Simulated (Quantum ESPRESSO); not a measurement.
# AgBr (Fm-3m) in Quantum ESPRESSO: settings compared, part 5 of 5

Quantum ESPRESSO 7.5. Earlier steps stand in the parts before.

**6. Hubbard U by linear response, LDA+U**

The input, pw.in:

```
&CONTROL
  calculation = 'scf'
  prefix = 'pwscf'
  outdir = './tmp'
  pseudo_dir = './pseudo'
  tprnfor = .true.
  tstress = .true.
  disk_io = 'low'
/
&SYSTEM
  ibrav = 0
  nat = 2
  ntyp = 2
  ecutwfc = 36
  ecutrho = 216
  nbnd = 18
  occupations = 'smearing'
  smearing = 'fd'
  degauss = 0.00367493
/
&ELECTRONS
  conv_thr = 4d-10
  electron_maxstep = 120
  mixing_beta = 0.3
/
ATOMIC_SPECIES
Ag   107.8682 Ag.LDA_PW-JTH.UPF
Br    79.9040 Br.LDA_PW-JTH.UPF
CELL_PARAMETERS angstrom
   0.0000000000    2.8701500000    2.8701500000
   2.8701500000    0.0000000000    2.8701500000
   2.8701500000    2.8701500000    0.0000000000
ATOMIC_POSITIONS crystal
Ag     0.0000000000    0.0000000000    0.0000000000
Br     0.5000000000    0.5000000000    0.5000000000
K_POINTS automatic
8 8 8 0 0 0
HUBBARD {ortho-atomic}
U Ag-4d 0.0001
```

The input, scf2.in:

```
&CONTROL
  calculation = 'scf'
  prefix = 'pwscf'
  outdir = './tmp'
  pseudo_dir = './pseudo'
  tprnfor = .true.
  tstress = .true.
  disk_io = 'low'
/
&SYSTEM
  ibrav = 0
  nat = 2
  ntyp = 2
  ecutwfc = 36
  ecutrho = 216
  nbnd = 18
  occupations = 'fixed'
/
&ELECTRONS
  conv_thr = 1d-13
  electron_maxstep = 120
  mixing_beta = 0.3
  startingpot = 'file'
  startingwfc = 'file'
/
ATOMIC_SPECIES
Ag   107.8682 Ag.LDA_PW-JTH.UPF
Br    79.9040 Br.LDA_PW-JTH.UPF
CELL_PARAMETERS angstrom
   0.0000000000    2.8701500000    2.8701500000
   2.8701500000    0.0000000000    2.8701500000
   2.8701500000    2.8701500000    0.0000000000
ATOMIC_POSITIONS crystal
Ag     0.0000000000    0.0000000000    0.0000000000
Br     0.5000000000    0.5000000000    0.5000000000
K_POINTS automatic
8 8 8 0 0 0
HUBBARD {ortho-atomic}
U Ag-4d 0.0001
```

The input, hp.in:

```
&INPUTHP
  prefix = 'pwscf'
  outdir = './tmp'
  nq1 = 2
  nq2 = 2
  nq3 = 2
  conv_thr_chi = 1d-06
  niter_max = 80
  iverbosity = 1
  alpha_mix(1) = 0.3
/
```

Potentials or basis: JTH 2.0 LDA.

The run is started by

```
$ OMP_NUM_THREADS=1 pw.x -in pw.in > pw.out
$ OMP_NUM_THREADS=1 pw.x -in scf2.in > scf2.out
$ OMP_NUM_THREADS=1 hp.x -in hp.in > hp.out
```

pw.out:

```text
This program is part of the open-source Quantum ESPRESSO suite
     for quantum simulation of materials; please cite
         "P. Giannozzi et al., J. Phys.:Condens. Matter 21 395502 (2009);
         "P. Giannozzi et al., J. Phys.:Condens. Matter 29 465901 (2017);
         "P. Giannozzi et al., J. Chem. Phys. 152 154105 (2020);
     in publications or presentations arising from this work. More details at

     file Ag.LDA_PW-JTH.UPF: wavefunction(s)  0S 5P 0P 4D 0D renormalized
     file Br.LDA_PW-JTH.UPF: wavefunction(s)  4S 0S 4P 0P renormalized
     Message from routine setup:
     using ibrav=0 with symmetry is DISCOURAGED, use correct ibrav instead

     G-vector sticks info
     --------------------
     sticks:   dense  smooth     PW     G-vecs:    dense   smooth      PW
     Sum         871     583    187                16961     9377    1639

     Using Slab Decomposition

     bravais-lattice index     =            0
     lattice parameter (alat)  =       7.6704  a.u.
     unit-cell volume          =     319.1100 (a.u.)^3
     number of atoms/cell      =            2
     number of atomic types    =            2
     number of electrons       =        18.00
     number of Kohn-Sham states=           18
     kinetic-energy cutoff     =      36.0000  Ry
     charge density cutoff     =     216.0000  Ry
     scf convergence threshold =      4.0E-10
     mixing beta               =       0.3000
     number of iterations used =            8  plain     mixing
     Exchange-correlation= SLA PW NOGX NOGC
                           (   1   4   0   0   0   0   0)
     Hubbard projectors: ortho-atomic
     Hubbard parameters of DFT+U (Dudarev formulation) in eV:
     U(Ag-4d) =  0.0001

[... 370 lines left out ...]

          k =-0.7071 0.0000 0.0000 (  1162 PWs)   bands (ev):

    -8.2196   2.0979   3.2937   3.5810   3.5810   3.7420   4.0036   4.0036
     4.0928   7.7734  13.3775  15.2842  17.2529  17.2529  21.5124  21.5124
    21.8252  23.2065

          k = 0.3536 0.1768 0.0000 (  1165 PWs)   bands (ev):
[... 31 lines left out ...]
    -8.2089   1.7822   2.3542   2.4776   3.8748   3.8951   4.3085   4.3464
     5.5617  10.3673  12.2704  13.8612  14.5494  18.4116  18.5848  21.8391
    23.1385  23.3056

          k =-0.7071 0.1768-0.0000 (  1160 PWs)   bands (ev):

    -8.2035   2.1755   2.6209   2.8648   3.9245   3.9951   4.0037   4.0595
     4.6068   8.6599  13.4622  14.8206  15.3393  17.8409  20.5433  21.4968
    22.2841  24.5388

          k =-0.7071 0.3536 0.0000 (  1176 PWs)   bands (ev):

    -8.1872   2.1792   2.4289   2.4289   4.0039   4.0040   4.1070   4.1070
     4.8348  10.0335  13.3588  13.9623  13.9623  19.1533  19.1533  21.4813
    22.3482  25.4596

     the Fermi energy is     6.6978 ev

!    total energy              =    -543.24224558 Ry
     total all-electron energy =      -543.242246 Ry
     estimated scf accuracy    <          3.6E-11 Ry
     smearing contrib. (-TS)   =      -0.00001462 Ry
     internal energy E=F+TS    =    -543.24223097 Ry

     The total energy is F=E-TS. E is the sum of the following terms:
     one-electron contribution =     -12.70521491 Ry
     hartree contribution      =      21.29135175 Ry
     xc contribution           =     -44.80965145 Ry
     ewald contribution        =     -87.32308207 Ry
     Hubbard energy            =       0.00000063 Ry
     one-center paw contrib.   =    -419.69563492 Ry

     convergence has been achieved in   9 iterations

     negative rho (up, down):  6.286E-06 0.000E+00

     Forces acting on atoms (cartesian axes, Ry/au):

     atom    1 type  1   force =     0.00000000    0.00000000   -0.00000000
     atom    2 type  2   force =    -0.00000000   -0.00000000    0.00000000

     Total force =     0.000000     Total SCF correction =     0.000000

     Computing stress (Cartesian axis) and pressure

     negative rho (up, down):  6.286E-06 0.000E+00
          total   stress  (Ry/bohr**3)                   (kbar)     P=      -41.94
  -0.00028510  -0.00000000  -0.00000000          -41.94       -0.00       -0.00
  -0.00000000  -0.00028510  -0.00000000           -0.00      -41.94       -0.00
  -0.00000000  -0.00000000  -0.00028510           -0.00       -0.00      -41.94

=------------------------------------------------------------------------------=
   JOB DONE.
=------------------------------------------------------------------------------=
```

Wall time 2.1 min (1 thread of Arm Neoverse V1, shared host); peak memory 0.11 GiB.

Results:

```
Free energy                    : -7391.1872 eV
Pressure                       : -4.2 GPa
Band gap on the k mesh         : 0.37 eV, indirect (least direct gap 2.30 eV)
Hubbard U from linear response : 10.62 eV
```

Levels at points of the mesh, in eV from the valence-band top:
```
             k point  band 6  band 7  band 8  band 9  band 10  band 11  band 12  band 13
  (0.00, 0.00, 0.00)   -2.86   -1.93   -1.93   -1.93     0.37     9.88     9.88     9.88
 (0.00, 0.00, -0.50)   -2.54   -2.20    0.00    0.00     3.50     6.37     6.60     6.60
(0.00, -0.50, -0.50)   -2.69   -2.43   -2.43   -2.34     1.34     6.94     8.85    10.82
```

Eigenvalues of the final occupation matrices:
```csv
site,spin,trace,eigenvalues
Ag 1 4d,each,4.91,0.98 0.98 0.99 0.99 0.99
```

Hubbard U from linear response:
| site | manifold | U (eV) |
| --- | --- | --- |
| 1 | Ag-4d | 10.62 |
On the first site the bare response is -0.021 and the screened one -0.017 eV⁻¹.

Caveat: the cutoff is low for these files, which shifts pressure and relaxed volume.

**7. Summary**

```tsv
task	level	potentials or basis	U	cell	k mesh	cutoff (eV)	form of the LDA correlation	mixing beta	q mesh	start of the occupations	hubbard projectors	pressure (GPa)
phonon dispersion	LDA	PseudoDojo 0.4.1 SR LDA standard	-	relaxed	4 × 4 × 4, shifted	1170	PW92	0.5	2 × 2 × 2	-	-	0.0
phonon dispersion	PBE	PseudoDojo 0.4.1 SR PBE standard	-	relaxed	4 × 4 × 4, shifted	1116	-	0.5	2 × 2 × 2	-	-	0.1
phonon dispersion	PBEsol	PseudoDojo 0.4.1 SR PBEsol standard	-	relaxed	4 × 4 × 4, shifted	1116	-	0.5	2 × 2 × 2	-	-	0.0
phonons and Raman activities	LDA	JTH 2.0 LDA	-	relaxed	6 × 6 × 6, shifted	490	PW92	0.5	-	-	-	0.0
Hubbard U by linear response	LDA+U	JTH 2.0 LDA	Ag d U = 0.0001 eV	as given	8 × 8 × 8	490	PW92	0.3	2 × 2 × 2	default	ortho-atomic	-4.2
```

Alike in all rows: no spin polarisation; smearing fermi-dirac 0.05 eV.

Caveats: the cutoff is low for these files, which shifts pressure and relaxed volume (some runs).

Total energies depend on the potentials used, so only differences within one code and one set of settings carry meaning.

**8. How close it comes**

Step 2. A measured high-frequency dielectric constant of AgBr is 4.62 (a printed reference work, monograph); the calculated 6.97 misses it by +51.0 %. So large a miss can be the level of theory's own, or it may mean another phase, state or a wrong row.

Step 3. Measured high-frequency dielectric constant of AgBr: 4.62 (a printed reference work, monograph). This calculation gives 5.95 (+28.8 %).

Step 4. Against the measured high-frequency dielectric constant of AgBr, 4.62 (a printed reference work, monograph), the calculated 6.57 is off by +42.2 %. So large a miss can be the level of theory's own, or it may mean another phase, state or a wrong row.

Step 5. A measured high-frequency dielectric constant of AgBr is 4.62 (a printed reference work, monograph); the calculated 6.88 misses it by +48.8 %. So large a miss can be the level of theory's own, or it may mean another phase, state or a wrong row.
